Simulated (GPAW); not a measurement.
Wanted: an ASE script for a GPAW 26.7.0 run.

| Quantity | Value |
| --- | --- |
| Task | relaxation of cell and atoms |
| Functional | PBEsol |
| Dispersion | D3(BJ) |
| Potentials or basis | PAW data sets generated in the run's folder for this functional |
| Cutoff | 600 eV |
| Basis | pw |
| k mesh | 7 × 7 × 7 |
| Occupations | fermi-dirac, width 0.05 eV |
| Spin | no spin polarisation |
| Maxiter | 150 |
| Optimizer | BFGS |
| Fmax | 0.02 eV/Å |
| Max steps | 60 |
| Convergence | density=1e-05 forces=0.0001 |

The system is AlCu3.

```
Cu Al
1.0
     3.63738    0.00000    0.00000
     0.00000    3.63738    0.00000
     0.00000    0.00000    3.63738
Cu Al
3 1
Direct
  0.00000 0.50000 0.50000
  0.50000 0.00000 0.50000
  0.50000 0.50000 0.00000
  0.00000 0.00000 0.00000
```

The cell comes from a database or a generator and needn't be the stable form of this composition.

One way to write it, as run:

run.py

```python
from ase import Atoms
from ase.calculators.mixing import SumCalculator
from ase.filters import FrechetCellFilter
from ase.io import write
from ase.optimize import BFGS
from dftd3.ase import DFTD3
from gpaw import GPAW, PW, setup_paths

setup_paths.insert(0, '.')

atoms = Atoms(['Cu', 'Cu', 'Cu', 'Al'],
              cell=[[3.63737667, 0.0, 0.0],
                    [0.0, 3.63737667, 0.0],
                    [0.0, 0.0, 3.63737667]],
              scaled_positions=[[0.0, 0.5, 0.5],
                                [0.5, 0.0, 0.5],
                                [0.5, 0.5, 0.0],
                                [0.0, 0.0, 0.0]],
              pbc=True)

calc = GPAW(mode=PW(600),
            xc='PBEsol',
            kpts={'size': (7, 7, 7), 'gamma': True},
            occupations={'name': 'fermi-dirac', 'width': 0.05},
            nbands=35,
            convergence={'density': 1e-05, 'forces': 0.0001},
            maxiter=150,
            txt='gpaw.txt')
atoms.calc = SumCalculator([calc, DFTD3(method='pbesol', damping='d3bj')])
opt = BFGS(FrechetCellFilter(atoms), trajectory='relax.traj', logfile='-')
done = opt.run(fmax=0.02, steps=60)
calc.write('gs.gpw')
write('result.traj', atoms)
print('Converged:', done)
print('Cell:', atoms.cell.cellpar().round(4))
print('Volume:', round(atoms.get_volume(), 4))
print(atoms.get_scaled_positions().round(5))
```

Potentials or basis: PAW data sets generated in the run's folder for this functional, pw.

Launch:

```sh
$ gpaw-setup -f PBEsol Al Cu
$ OMP_NUM_THREADS=1 python run.py
```

Results of the run:

The relaxed volume is 11.56 Å³/atom, the relaxed cell is a = 3.590 Å, b = 3.590 Å, c = 3.590 Å, α = 90.00°, β = 90.00°, γ = 90.00° and the space group after relaxing (to 0.05 Å) is Pm-3m (No. 221). The energy gained by relaxing is 8.1 meV/atom. The ionic steps are 3, the pressure after relaxing is 0.3 GPa and the band gap on the k mesh is none (metal or under the smearing width). The dispersion energy per atom is -0.513 eV.

Caveat: with this Cu data set, volumes or pressures lay over 1.5 % or 2 GPa off other programs in two to four cells of ten; the real-space grid changes only in steps as the cell moves; pairwise dispersion overbinds metals, which lowers pressure and volume.

Wall time 86 s on 1 thread of Arm Neoverse V1, with other jobs on the host, peak memory 0.2 GiB.
